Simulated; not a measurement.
Runs of the program on TaC. The structure is cubic, space group Fm-3m (No. 225). The conventional cell has a = 4.446 Å, b = 4.446 Å, c = 4.446 Å, α = 90.00°, β = 90.00°, γ = 90.00°. Ta (site symmetry m-3m) is surrounded by 6 C at 2.22 Å. C (site symmetry m-3m) is surrounded by 6 Ta at 2.22 Å.

| task | level | potentials or basis | spin | U | k mesh | cutoff (eV) | basis error allowed | gap on the mesh (eV) | pressure (GPa) |
| --- | --- | --- | --- | --- | --- | --- | --- | --- | --- |
| band structure | PBEsol | all-electron LAPW, scalar-relativistic | off | - | 8 × 8 × 8 | 330 | 0.001 eV/atom | - | -1.6 |
| band structure | PBEsol | all-electron LAPW, scalar-relativistic | off | - | 10 × 10 × 10 | 330 | 0.001 eV/atom | - | -1.7 |
| band structure | PBEsol | all-electron LAPW, inner shells corrected to Dirac's equation | off | - | 10 × 10 × 10 | 330 | 0.001 eV/atom | - | -1.6 |
| density of states | PBEsol+U | all-electron LAPW, scalar-relativistic | off | Ta d U = 6 eV | 10 × 10 × 10 | 330 | 0.001 eV/atom | none | 3.3 |
| band structure | PBEsol | all-electron LAPW, relativistic spinors | SOC, no magnetisation | - | 8 × 8 × 8 | 330 | 0.001 eV/atom | - | -2.0 |
| density of states | PBEsol | all-electron LAPW, scalar-relativistic | off | - | 10 × 10 × 10 | 330 | 0.001 eV/atom | none | -1.7 |
| density of states | PBEsol+U | all-electron LAPW, scalar-relativistic | off | Ta d U = 2 eV | 10 × 10 × 10 | 330 | 0.001 eV/atom | none | (b) |
| density of states | PBEsol+U | all-electron LAPW, scalar-relativistic | off | Ta d U = 8 eV | 10 × 10 × 10 | 330 | 0.001 eV/atom | none | 5.4 |
| band structure | PBEsol | all-electron LAPW, non-relativistic | off | - | 10 × 10 × 10 | 327 | 0.001 eV/atom | - | 14.4 |
| density of states | PBEsol+U | all-electron LAPW, scalar-relativistic | off | Ta d U = 4 eV | 10 × 10 × 10 | 330 | 0.001 eV/atom | none | (a) |
| band structure | PBEsol | all-electron PAW datasets made for the crystal | off | - | 10 × 10 × 10 | 460 | - | - | -1.7 |

Alike in all rows: cell as given; smearing fermi-dirac 0.05 eV.

**Question.** Fill in the values left out.

**Answer.** (a) 1.5; (b) -0.2.

Caveats: spin-orbit coupling is left out, which moves the levels of the heavy elements (some runs); U is the effective U less J, on atomic orbitals that reach past the spheres (some runs); U without spin polarisation on a metal has little footing (some runs); the U is typed as a test and isn't derived for this compound (some runs); the k mesh is thin for a metal, which can move the energy by tens of meV per atom (some runs); relativity is left out, which matters for the heavier elements (some runs).

A k mesh can miss the band edges, and rows without SOC leave out spin-orbit coupling on Ta.

A gap of «none» marks a metal or a gap under the smearing width.

The runs don't all hold the same shells in valence.

Time and hardware: 11 timed runs behind this (inputs of 2 atoms) took 8.1 s to 1.9 min of wall time each (median 11 s), on one thread of various Arm Neoverse and Intel Xeon processors. For example: PBEsol band structure (5 runs), 8.2 to 12 s each; PBEsol band structure with spin-orbit coupling, 1.9 min. Launch command: `dft run input.yaml --threads 1 --pin off --max-ram 3072MiB --backend cpu --events-out ev --progress --plain --runs-dir out`. This isn't a like-for-like benchmark. The hosts were shared with other jobs. The program was a development build.
